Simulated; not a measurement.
# Ta2C: stiffness from a series of strains

```
CELL_PARAMETERS angstrom
3.10590 0.00000 0.00000
-1.55295 2.68979 0.00000
0.00000 0.00000 4.94640
ATOMIC_POSITIONS crystal
Ta 0.33333 0.66667 0.25201
Ta 0.66667 0.33333 0.74799
C 0.00000 0.00000 0.00000
```

Atoms are numbered in the order listed.

The cell comes from COD entry 8101059, which wasn't checked; take it as a given geometry.

No spin–orbit coupling, which matters for the heavy atoms here.

These are results of an electronic-structure code, DFT, LDA, all-electron LAPW, scalar-relativistic, not measurements.

Numerical set-up: a Γ-centred 15×15×8 k mesh, Fermi–Dirac smearing of 0.03 eV, basis error target 1 meV/atom, no spin polarisation.

The strain is applied along the Cartesian axes of the cell as listed (the other components stay zero). Fractional coordinates are held (clamped ions).

σ is the change of stress from the unstrained cell, whose pressure is -8.39 GPa (positive in compression); in σ tension is positive, so slopes are stress–strain coefficients at that pressure. In a metal the k mesh adds noise.

Only quantities that a quadratic follows smoothly over the whole series are listed; rougher ones are left out.

```tsv
εzz	σzz (GPa)	σxx (GPa)
-0.0200	-10.84	-3.22
-0.0100	-5.29	-1.55
0.0000	0.00	0.00
0.0200	9.69	2.80
```

**Question.** Fit the series and read off the stiffness at zero strain.

**Answer.** Least-squares fits y = p0 + p1 x + p2 x² to the rows give σzz (GPa): p1 = 513, p2 = -1400; σxx (GPa): p1 = 150, p2 = -530. So C33 = 513 GPa and C13 = 150 GPa, for these axes.

**Question.** One run, at εzz = 0.0100, is withheld. Predict its row.

**Answer.** The fits give 4.98, 1.45; the run gave 4.99, 1.45.

Cost: 5 timed runs behind this (inputs of 3 atoms) needed 97 s to 3.3 min of wall time each (median 99 s), on one thread of Arm Neoverse V2 or Intel Xeon Platinum 8488C (Sapphire Rapids). Launch command: `dft run input.yaml --threads 1 --pin off --max-ram 4096MiB --backend cpu --events-out ev --progress --plain --runs-dir out`. The hosts were shared, and the program was a development build.
